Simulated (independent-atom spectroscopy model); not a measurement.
**Li₂ZnSnS₄: ion backscattering**

Material: Li₂ZnSnS₄, density 3.075 g/cm³ (from a DFT-relaxed cell). Simulated ion backscattering from a thin film (Rutherford cross sections with L'Ecuyer screening, mean atomic weights, no energy loss or resonances); ideal resolution, and atoms about as light as the ion give no peak.

Input settings:

```yaml
task: "rbs"
elements: ["Li", "Zn", "Sn", "S"]
counts: [2, 1, 1, 4]
density: 3.075   # g/cm^3
ion: "He"
ion_energy: 2.3   # MeV
scattering_angle: 160   # deg
```

Conditions: 2.3 MeV ⁴He ions, scattering angle 160°.

```
energy (keV)  assignment  relative intensity  kinematic factor  cross section (b/sr)
         178          Li                0.34            0.0773               0.00435
        1413           S                40.1            0.6145                 0.258
        1813          Zn                36.0            0.7884                 0.927
        2018          Sn               100.0            0.8773                  2.58
```
